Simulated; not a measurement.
# Magnetic orders of YCo₅

Computed with an electronic-structure code, DFT PBE, scalar-relativistic, plane waves, PAW.

```cif
data_structure
_symmetry_space_group_name_H-M 'P 1'
_symmetry_Int_Tables_number 1
_cell_length_a 4.9420
_cell_length_b 4.9420
_cell_length_c 3.9760
_cell_angle_alpha 90.000
_cell_angle_beta 90.000
_cell_angle_gamma 120.000
_cell_volume 84.10
loop_
_atom_site_label
_atom_site_type_symbol
_atom_site_fract_x
_atom_site_fract_y
_atom_site_fract_z
_atom_site_occupancy
Y1 Y 0.00000 0.00000 0.00000 1
Co1 Co 0.33333 0.66667 0.00000 1
Co2 Co 0.66667 0.33333 0.00000 1
Co3 Co 0.50000 0.00000 0.50000 1
Co4 Co 0.50000 0.50000 0.50000 1
Co5 Co 0.00000 0.50000 0.50000 1
```

```json
{"plane-wave cutoff": "420 eV", "Γ-centred k-mesh": "12×12×10", "occupation rule": "Gaussian smearing, 0.1 eV", "list of starting moments (μB, in atom order)": "0 3 3 3 3 3", "check for lower electronic states after the SCF": "off"}
```

All runs keep this geometry, which isn't relaxed for the lowest state (largest force there 0.000 eV/Å, pressure -2.3 GPa) and needn't be a stable compound; relaxing each order would shift the differences by some 20 meV/atom, going by the pressures and a bulk modulus of about 150 GPa. Signs run over the atoms with starting moments. The large starts are 0 4.5 4.5 4.5 4.5 4.5 μB. The small starts are 0 0.5 0.5 0.5 0.5 0.5 μB. Site moments are spin moments in atom-centred spheres that scale with the neighbour distance. The states are those that the runs reached from these starts; a lower one can exist.

Starts tried: no spin; ferromagnetic; large parallel starting moments; ferrimagnetic in the cell, signs ++---; small parallel starting moments. Which state comes out lowest, and what are the moments?

The lowest state is ferromagnetic, reached from the start “ferromagnetic” and the start “large parallel starting moments” and the start “small parallel starting moments”, with site moments (μB) Y -0.19, Co +1.57 (×2), Co +1.60 (×3).

```tsv
start	ends	energy above lowest (meV/atom)	site moments (μB)	gap on mesh (eV)	P (GPa)
no spin	non-magnetic	141	none over 0.05	metal	-9.2
ferromagnetic	ferromagnetic	0.00	Y -0.19, Co +1.57 (×2), Co +1.60 (×3)	metal	-2.3
large parallel starting moments	ferromagnetic	0.00	Y -0.19, Co +1.57 (×2), Co +1.60 (×3)	metal	-2.3
ferrimagnetic in the cell, signs ++---	ferrimagnetic	140	Co +0.53 (×2), Co -0.70 (×3)	metal	-7.8
small parallel starting moments	ferromagnetic	0.00	Y -0.19, Co +1.57 (×2), Co +1.60 (×3)	metal	-2.3
```

Cost: 5 runs of about 12 core-minutes in all, on Arm Neoverse V2 (shared hosts).